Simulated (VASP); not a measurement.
# Band structure for 10 systems

PBEsol, VASP 6.6.1. ENCUT (eV): 640. Cutoff, mesh and other numerical settings are chosen for each system.

| System | Space group | k mesh | Smallest gap over path and mesh (eV) |
|---|---|---|---|
| Al₂O₃ | R-3c | 7 × 7 × 7 | 6.125 |
| TiO₂ | I4_1/amd | 10 × 10 × 10 | 2.049 |
| ZnO | P6_3/mmc | 12 × 12 × 5 | 0.754 |
| Ga₂O₃ | C2/m | 9 × 9 × 5 | 2.342 |
| BaTiO₃ | R3m | 7 × 7 × 7 | 2.337 |
| BaTiO₃ | P4mm | 9 × 9 × 9 | 1.726 |
| HfO₂ | Fm-3m | 9 × 9 × 9 | 3.605 |
| PbO | P4/nmm | 7 × 7 × 6 | 1.093 |
| SiO₂ | P4_2/mnm | 8 × 8 × 13 | 4.989 |
| SiO₂ | P3_121 | 7 × 7 × 5 | 5.831 |

Limits: PBEsol gaps are mostly well below measured ones; spin-orbit coupling is left out, which matters most with heavy elements.

## Input for ZnO (P6_3/mmc)

INCAR.step1:
```
ALGO = Normal
EDIFF = 1E-6
EFERMI = MIDGAP
ENCUT = 640
GGA = PS
GGA_COMPAT = F
ISMEAR = 0
LASPH = T
LCHARG = T
LREAL = F
LWAVE = F
NBANDS = 42
NELM = 120
PREC = Accurate
SIGMA = 0.03
```

INCAR.step2, as INCAR.step1 but for:
```
- LCHARG = T
+ ICHARG = 11
+ LCHARG = F
```

KPOINTS.step1:
```
Automatic mesh
0
Gamma
  12 12 5
  0 0 0
```

KPOINTS.step2:
```
path GMKGALHA,LM,KH
32
line-mode
reciprocal
 0.0000000000  0.0000000000  0.0000000000  G
 0.5000000000  0.0000000000  0.0000000000  M

 0.5000000000  0.0000000000  0.0000000000  M
 0.3333333333  0.3333333333  0.0000000000  K

 0.3333333333  0.3333333333  0.0000000000  K
 0.0000000000  0.0000000000  0.0000000000  G

 0.0000000000  0.0000000000  0.0000000000  G
 0.0000000000  0.0000000000  0.5000000000  A

 0.0000000000  0.0000000000  0.5000000000  A
[... 3 lines left out ...]
 0.3333333333  0.3333333333  0.5000000000  H

 0.3333333333  0.3333333333  0.5000000000  H
 0.0000000000  0.0000000000  0.5000000000  A

 0.5000000000  0.0000000000  0.5000000000  L
 0.5000000000  0.0000000000  0.0000000000  M

 0.3333333333  0.3333333333  0.0000000000  K
 0.3333333333  0.3333333333  0.5000000000  H
```

POSCAR:
```
ZnO
1.0
    3.2879671587      0.0000000000      0.0000000000
   -1.6439835793      2.8474630862      0.0000000000
    0.0000000000      0.0000000000      7.1304413500
Zn O
2 2
Direct
    0.0000000000      0.0000000000      0.2500000000
    0.0000000000      0.0000000000      0.7500000000
    0.6666666667      0.3333333333      0.7500000000
    0.3333333333      0.6666666667      0.2500000000
```

Commands (each step's output is kept before the next begins):
```
cat potpaw_PBE.64/Zn/POTCAR potpaw_PBE.64/O/POTCAR > POTCAR
cp INCAR.step1 INCAR
cp KPOINTS.step1 KPOINTS
mpirun -np 1 vasp_std > vasp.out
cp INCAR.step2 INCAR
cp KPOINTS.step2 KPOINTS
mpirun -np 1 vasp_std > vasp.out
```

Time and hardware: 10 timed runs behind this (PBEsol band structure; inputs of 3 to 10 atoms) needed 2.2 to 14 min of wall time each (median 8.5 min), on 1 to 8 MPI ranks of various AMD EPYC and Intel Xeon processors. The hosts were shared, so the times are rough.
